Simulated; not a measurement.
CrCuO₂, settings compared

Run with:

```bash
dft run input.yaml --threads 1 --pin off --max-ram 2560MiB --backend cpu --events-out ev --progress --plain --runs-dir out
```

The input file (plane waves):

```yaml
crystal:
  lattice:
    - [1.48589865, 0.85788734, 5.69692764]
    - [-1.48589865, 0.85788734, 5.69692764]
    - [0.0, -1.71576469, 5.69692764]
  atoms:
    - { symbol: Cu, position: [0.0, 0.0, 0.0] }
    - { symbol: O, position: [0.10792, 0.10792, 0.10792] }
    - { symbol: O, position: [0.89208, 0.89208, 0.89208] }
    - { symbol: Cr, position: [0.5, 0.5, 0.5], spin: -2.5 }
kpoints:
  mp_grid: { grid: [7, 7, 7], shift: [0, 0, 0] }
magnetization:
  spin_polarized: true
scf:
  occupations: { method: fermi_dirac }
hamiltonian:
  pseudopotentials: { kind: paw }
  xc: pbe
  hubbard:
    projectors: all-electron-ortho-atomic
    sites:
      - { species: Cr, l: d, u_eff: 5.04 }
      - { species: Cu, l: d, u_eff: 6.59 }
      - { species: O, l: p, u_eff: 3.18 }
basis:
  ecutwfc: 420
output:
  forces: true
  stress: true
  eigenvalues: true
```

Origin of the cell: a database entry, scaled a little.

The smearing width isn't typed, so it takes its default of 0.1 eV.

Output of this run (shortened):

```
Warning: crystal.lattice misses the space group found at crystal.symmetry.tolerance 1.0e-5 in a digit that the deck types, which is why this is a warning: making the lattice exact moves one o […]
basis.fft_grid_basis auto: the FFT boxes are laid along the combinations [[1, 0, -1], [0, 1, -1], [0, 0, 1]] of the cell's own vectors, 2.972, 2.972 and 5.950 Å long. The dense box has 20×20×40 points. […]
Cu: projections on atomic orbitals take those of the free atom [Ne] 3s2 3p6 3d10 4s1, of charge +0.00 (hamiltonian.pseudopotentials.projection_atoms); the dataset's partial waves leave at mos […]
O: projections on atomic orbitals take those of the free atom [He] 2s2 2p4, of charge +0.00 (hamiltonian.pseudopotentials.projection_atoms); the dataset's partial waves leave at most 1.9e-8 o […]
Cr: projections on atomic orbitals take those of the free atom [Ne] 3s2 3p6 3d5 4s1, of charge +0.00 (hamiltonian.pseudopotentials.projection_atoms); the dataset's partial waves leave at most […]
Pseudopotentials: kind: paw
Pseudopotential: Cu, paw, valence charge 19, recommended cutoff 420 eV (normal), Cu.paw
Pseudopotential: O, paw, valence charge 6, recommended cutoff 420 eV (normal), O.paw
Pseudopotential: Cr, paw, valence charge 14, recommended cutoff 420 eV (normal), Cr.paw
Functional definition: PBE
  exchange = pbe_x(kappa = kappa, mu = beta*pi^2/3)
  correlation = pbe_c(beta = beta)
[… 14 lines left out …]
Initial density: superposition of atomic densities (chi_scale 0.1, normalization cell, long waves kept (reshape's long-wave potential 0.32 eV rms))
Starting moments: Σ|m| = 2.5 μB on 1 of 4 sites
Functional: x = pbe(κ = 0.804, μ = 0.219515), c = pbe(β = 0.066725)
SCF iter   1: F=—  HF=-11129.986475 eV  Δρ=5.39e-2  dr2=2.43e0  dr2_m=4.17e-1  M=-3.000 μB ∫|m|=3.332 μB
SCF iter   2: F=—  HF=-11131.034424 eV  Δρ=2.87e-2  dr2=3.45e-1  dr2_m=3.80e-2  M=-3.000 μB ∫|m|=3.519 μB  defer=68
SCF iter   3: F=—  HF=-11131.663895 eV  Δρ=1.68e-2  dr2=1.83e-1  dr2_m=4.87e-3  M=-3.000 μB ∫|m|=3.444 μB  defer=67
SCF iter   4: F=—  HF=-11132.180024 eV  Δρ=1.58e-2  dr2=3.39e-1  dr2_m=3.66e-3  M=-3.000 μB ∫|m|=3.491 μB  defer=67
SCF iter   5: F=—  HF=-11132.294417 eV  Δρ=5.77e-3  dr2=2.51e-2  dr2_m=1.53e-3  M=-3.000 μB ∫|m|=3.427 μB  defer=68
[… 9 lines left out …]
SCF iter  15: F=—  HF=-11132.551120 eV  Δρ=4.85e-4  dr2=8.25e-5  dr2_m=3.34e-5  M=-3.000 μB ∫|m|=3.236 μB  defer=67
SCF iter  16: F=—  HF=-11132.551138 eV  Δρ=1.72e-4  dr2=2.57e-5  dr2_m=1.69e-6  M=-3.000 μB ∫|m|=3.232 μB  defer=67
SCF iter  17: F=—  HF=-11132.551134 eV  Δρ=4.09e-5  dr2=1.81e-6  dr2_m=1.80e-7  M=-3.000 μB ∫|m|=3.231 μB  defer=67
SCF iter  18: F=-11132.551134 eV  HF=-11132.551134 eV  Δρ=1.22e-5  dr2=5.20e-8  dr2_m=2.85e-8  M=-3.000 μB ∫|m|=3.231 μB
SCF iter  19: F=-11132.551134 eV  HF=-11132.551134 eV  Δρ=2.20e-6  dr2=5.82e-10  dr2_m=1.40e-9  M=-3.000 μB ∫|m|=3.230 μB
SCF 1 converged in 19 iterations: F = -11132.551134 eV  dr2 = 5.82e-10
SCF converged after 19 iterations
Magnetization: -3.0000 μB (21.0000 up, 24.0000 down)
Absolute magnetization: 3.2311 μB (∫|ρ↑−ρ↓|, with the PAW one-centre terms)
Spin contamination: 0.0303 ħ² per cell (⟨S²⟩ above its minimum at these occupations)
Per-site moments (μB) at R_I (Å): [(0.004182, 0.760830), (0.046169, 0.760830), (0.046169, 0.760830), (-2.516222, 0.820028)]
Free energy (F): -11132.551134 eV
Harris-Foulkes:  -11132.551134 eV  (|F-HF|=5.42e-10)
Internal energy: -11132.551133 eV  (E = F + TS)
E sigma→0 (E₀):  -11132.551134 eV
Entropy (-TS):   -0.000001 eV (-0.000 meV/atom)
Fermi energy:    11.625487 eV
--- Per-component energies (eV) ---
  E_band       = -707.231613
  E_kinetic    = 993.210794
  E_local      = -6912.403412  (includes V_loc(G=0)·N_el)
  E_nonlocal   = 578.094068
  E_hartree    = 2969.534548
  E_xc         = -374.136129
  E_vxc        = -478.426341  (∫ρ·V_xc dr)
  E_hubbard    = 5.414968  (on-site DFT+U / exact-exchange correction)
  E_vhub       = -48.352413  (the Hubbard potential's part of the band-sum identity)
  E_paw        = -3184.053882  (= ΣΔE_a)
  E_vpaw       = -778.428496  (= ΣTr[D̂ρ^β])
  E_aug_tail   = 0.005632  (compensation charges beyond the density's cutoff)
  E_ewald      = -5208.217719
  E_smearing   = -0.000001  (= −TS)
[… 3 lines left out …]
  atom   1  Cu     0.000000     0.000000     0.000000
  atom   2  O      0.000000     0.000000     0.119493
  atom   3  O     -0.000000    -0.000000    -0.119493
  atom   4  Cr     0.000000     0.000000    -0.000000
  max |Σ_I F_I| component: 1.39e-17 eV/Å
--- Stress (GPa, compression-positive) ---
        9.483321       0.000000       0.000000
        0.000000       9.483321       0.000000
        0.000000       0.000000      10.476833
  P = ⅓ Tr σ = 9.8145 GPa (98.145 kbar)
Occupation matrices written to <dir>
```

The same input was run again with these changes:

1. `hamiltonian.hubbard` { projectors: all-electron-ortho-atomic, sites: [{ species: Cr, l: d, u_eff: 5.04 }, { species: Cu, l: d, u_eff: 6.59 }, { species: O, l: p, u_eff: 3.18 }] } → { sites: [{ species: Cu, l: d, u_eff: 4.0 }], double_counting: fll }
2. `hamiltonian.hubbard` { projectors: all-electron-ortho-atomic, sites: [{ species: Cr, l: d, u_eff: 5.04 }, { species: Cu, l: d, u_eff: 6.59 }, { species: O, l: p, u_eff: 3.18 }] } → { sites: [{ species: Cu, l: d, u_eff: 4.0 }], double_counting: fll }; `hamiltonian.pseudopotentials` { kind: paw } → { kind: paw, source: jth }
3. `crystal.symmetry` default → { detect: false }
4. `scf.max_iter` default → 3

```
 run                end  SCF iterations  P (GPa)  max force component (eV/Å)  gap on mesh (eV)  moment (μB)  ΔE(σ→0) (meV/atom)
base          converged              19     9.81                       0.119              2.58         3.00                   0
   1          converged              13     5.58                       0.367              1.25         3.00                   –
   2          converged              13     9.25                       0.063              1.25         3.00                   –
   3          converged              19     9.81                       0.119              2.58         3.00                0.00
   4  SCF not converged               3        –                           –                 –            –                   –
```

Energies are compared only where functional, datasets, charge and starting cell are the same.

Caveats of the base run: one start, so the magnetic state may not be the lowest.

Run 2: the cutoff lies below the datasets' advice.

The base run took 7.3 s on 1 thread of Intel(R) Xeon(R) 6975P-C (Granite Rapids), on a shared host, peak memory 0.49 GiB, from the program's own first density.
